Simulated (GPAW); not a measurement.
Runs of GPAW 26.7.0 on BPO4. Symmetry: I-4, No. 82, tetragonal system. The conventional cell has a = 4.332 Å, b = 4.332 Å, c = 6.640 Å, α = 90.00°, β = 90.00°, γ = 90.00°. Around P (site symmetry -4) lie 4 O at 1.54 Å. O (site symmetry 1) has 1 B at 1.44 Å and 1 P at 1.54 Å as nearest neighbours. B (site symmetry -4) is surrounded by 4 O at 1.44 Å. 

```tsv
task	level	potentials or basis	band path	band points	gap on the mesh (eV)	pressure (GPa)	V0 of scaled cells (Å³/atom)	B0 (GPa)	largest force (eV/Å)
band structure	PBEsol	PAW data sets generated in the run's folder for this functional, pw	GXYSGZS1NPY1Z,XP	100	7.43	6.5	-	-	1.08
equation of state	PBEsol	PAW data sets generated in the run's folder for this functional, pw	-	-	-	-	10.70	212	-
band structure	PBE	GPAW PAW data sets (gpaw-data 1.2.1), pw	GXYSGZS1NPY1Z,XP	100	7.54	10.2	-	-	(c)
band structure	LDA	the program's PAW data sets (release 1.2.1) made for this functional, pw	GXYSGZS1NPY1Z,XP	100	7.31	1.1	-	-	(a)
equation of state	LDA	the program's PAW data sets (release 1.2.1) made for this functional, pw	-	-	-	-	10.45	(b)	-
band structure	r2SCAN	GPAW PAW data sets (gpaw-data 1.2.1), pw	GXYSGZS1NPY1Z,XP	100	8.26	3.7	-	-	1.32
```

Alike in all rows: no spin polarisation; cell as given; k mesh 6 × 6 × 6; cutoff (eV) 800; smearing fermi-dirac 0.05 eV.

Question: Fill in the values left out.

Answer: (a) 1.02; (b) 224; (c) 1.14.

Caveats: forces of over 1 eV/Å show positions far from the minimum, so gaps and moduli don't describe the material at rest (some runs); the cell was scaled at fixed shape and fractional positions, which overstates the stiffness of a crystal with free parameters, most of all of layers and chains (some runs); the PAW data sets were made with another functional, which shifts forces and pressure a little (some runs).

Wall time of the runs with 6 atoms in the input: LDA band structure, 2.5 min; PBEsol band structure, 2.6 min; PBE band structure, 2.7 min; LDA equation of state, 5.5 min; PBEsol equation of state, 6 min; r2SCAN band structure, 6.8 min. They ran on one thread of Intel Xeon Platinum 8488C (Sapphire Rapids). This isn't a like-for-like benchmark. The hosts were shared with other jobs.
